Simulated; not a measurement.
# SrCaZnSi2O7 — O-17 NMR of the central transition

Cell: a Materials Project structure (computed, not necessarily an observed phase).

```cif
data_SrCaZnSi2O7
_symmetry_space_group_name_H-M 'P2_1'
_symmetry_Int_Tables_number 4
_cell_length_a 5.1333
_cell_length_b 8.0137
_cell_length_c 8.0059
_cell_angle_alpha 90.000
_cell_angle_beta 90.894
_cell_angle_gamma 90.000
loop_
_atom_site_label
_atom_site_type_symbol
_atom_site_symmetry_multiplicity
_atom_site_Wyckoff_symbol
_atom_site_fract_x
_atom_site_fract_y
_atom_site_fract_z
Sr Sr 2 a 0.4922 0.1638 0.9145
Ca Ca 2 a 0.4970 0.8273 0.5800
Zn Zn 2 a 0.9997 0.5007 0.7480
Si7 Si 2 a 0.0603 0.6399 0.3954
Si9 Si 2 a 0.0556 0.3605 0.1162
O11 O 2 a 0.7460 0.6430 0.3972
O13 O 2 a 0.7420 0.3608 0.1160
O15 O 2 a 0.2192 0.5836 0.5667
O17 O 2 a 0.1991 0.4201 0.9435
O19 O 2 a 0.7900 0.6896 0.8252
O21 O 2 a 0.7903 0.3125 0.6621
O23 O 2 a 0.8292 0.9981 0.7417
```

One atom of each set is listed.

Computed with an electronic-structure code: DFT, r2SCAN, plane waves and PAW, scalar-relativistic, 500 eV cutoff, Γ-centred 5×3×3 k-points, Fermi–Dirac smearing 0.02 eV.

O-17 has I = 5/2 and Q = -25.58 mb (Pyykkö 2018); at 9.4 T its Larmor frequency is ν₀ = 54.3 MHz. Only the quadrupole interaction is simulated: positions count from each site's isotropic chemical shift, and J coupling is left out, as are shift anisotropy and dipolar coupling, which fast spinning averages.

Simulated pattern of one O site (fast magic-angle spinning, Gaussian broadening 0.2 kHz):

offset (kHz), height and a bar:
```
   -5.153          0 
   -5.021          1 
   -4.888          5 #
   -4.756          8 ##
   -4.623          8 ###
   -4.490          9 ###
   -4.358          9 ###
   -4.225          9 ###
   -4.093          9 ###
   -3.960         10 ###
   -3.827         10 ###
   -3.695         15 ####
   -3.562         28 #########
   -3.429         37 ###########
   -3.297         41 ############
   -3.164         45 #############
   -3.032         52 ###############
   -2.899         68 ####################
   -2.766         95 ############################
   -2.634         91 ###########################
   -2.501         75 #######################
   -2.368         68 #####################
   -2.236         65 ####################
   -2.103         64 ###################
   -1.971         64 ###################
   -1.838         65 ####################
   -1.705         68 ####################
   -1.573         73 ######################
   -1.440         84 #########################
   -1.308        100 ##############################
   -1.175         94 ############################
   -1.042         76 #######################
   -0.910         66 ####################
   -0.777         60 ##################
   -0.644         56 #################
   -0.512         52 ################
   -0.379         43 #############
   -0.247         17 #####
   -0.114          2 #
    0.019          0
```

Q: Which |C_Q| and η does the pattern imply?

A: The pattern spans 4.62 kHz before broadening and its centre of gravity is at -2.00 kHz, which fixes P_Q; the places of the horns and steps fix η. That gives P_Q = 4.26 MHz, |C_Q| = 4.17 MHz and η = 0.36, the values that the calculation gives site O23 (2 Si at 1.68 Å, angle 140°; also 1 Ca at 2.53 Å, 1 Sr at 2.60 Å). The other sites have |C_Q| = 2.54, 2.57, 2.49, 3.05, 2.78, 2.73 MHz. The sign of C_Q can't be read from the pattern.

At O23 V_zz runs parallel to the line that joins its two neighbours (within 2°).

At this cell the principal stresses reach 5 GPa in size with r2SCAN, which can matter for small gradients. The largest force is 0.5 eV/Å, so the atoms aren't at the calculated equilibrium and relaxing them would move these values.

The run took 3.5 min of wall time (3.5 min of CPU time) and 1.3 GiB at its peak, on 1 thread of Arm Neoverse V1 (aarch64; 8 cores open to the job, memory cap 2.5 GiB, no GPU), a shared host with a load of 0.4 a core.
